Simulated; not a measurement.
**Ca on a Cd site in CdTe, calculated**

Computed with a plane-wave PAW code (scalar-relativistic, PAW set soft_2): PBE, no spin polarisation, 420 eV cutoff, k-mesh 2×2×2.

The relaxed host crystal (Kohn–Sham gap 0.58 eV):

```
CELL_PARAMETERS angstrom
0.00000 3.31002 3.31002
3.31002 0.00000 3.31002
3.31002 3.31002 0.00000
ATOMIC_POSITIONS crystal
Cd 0.00000 0.00000 0.00000
Te 0.25000 0.25000 0.25000
```

Supercell of 54 atoms, rows of the matrix [[-3,0,0],[0,0,-3],[0,-3,0]] times the cell vectors; Ca on a Cd site at (0.000, 0.000, 0.000) in fractions of the cell above. Atoms are relaxed at the host's cell.

Distances from the Ca atom (Å), by shell of the perfect crystal:

| shell | perfect crystal | relaxed, charge 0 |
| --- | --- | --- |
| 4 Te | 2.87 | 3.03 |
| 12 Cd | 4.68 | 4.72 |
| 12 Te | 5.49 | 5.49 |

```tsv
charge	gap of the cell on the mesh (eV)	carriers
0	0.67	none in the bands
```

On this mesh the host's own supercell has a gap of 0.58 eV.

Formation energy of the neutral defect: -1.68 eV, taking atoms from and to the elements' standard states (no corrections for gases), so it belongs to those chemical potentials alone.

A negative value doesn't mean that the atoms enter by themselves: with the elements as reservoirs, compounds of them would form first.

Caveats: semilocal functionals make gaps too small, which shifts levels too; small supercell, so energies and levels can be off by tenths of an eV; the atoms kept the symmetry of the start, so a distorted state could lie lower.

Calcium behaves as an isovalent substituent: like cadmium, it supplies two valence electrons, so the neutral cell has filled bonding states and no carriers. The gap opens from 0.58 to 0.67 eV rather than closing, which gives no sign of a defect state inside the host gap. The widening probably arises because the Ca s states lie higher than those of Cd and contribute less to the conduction-band edge, while the missing filled d shell weakens the p–d repulsion that raises the valence-band edge.

The larger Ca ion pushes its Te neighbours out from 2.87 to 3.03 Å. The strain is largely taken up there: the Cd shell moves only slightly and the next Te shell stays at 5.49 Å. The negative exchange energy fits the strongly electropositive character of Ca, whose more ionic bonding to Te outweighs the cost of the size mismatch and of a tetrahedral site, where CaTe itself prefers octahedral coordination. Whether Ca favours this site over an interstitial one remains open.

Run times: 4 of the runs behind this (inputs of 2 to 54 atoms) took 1.4 s to 3.8 min of wall time each, on 8 threads of Arm Neoverse V2. Among them: PBE cell relaxation (2 atoms), 1.7 s; PBE single point (54 atoms), 37 s; PBE relaxation (54 atoms), 3.8 min. Launch command: `dft run input.yaml --threads 8 --pin off --max-ram 16384MiB --backend cpu --events-out ev --progress --plain --runs-dir out`. The times give a sense of scale, and aren't a controlled comparison. The machines were shared, so the times are rough. The program was a development build.
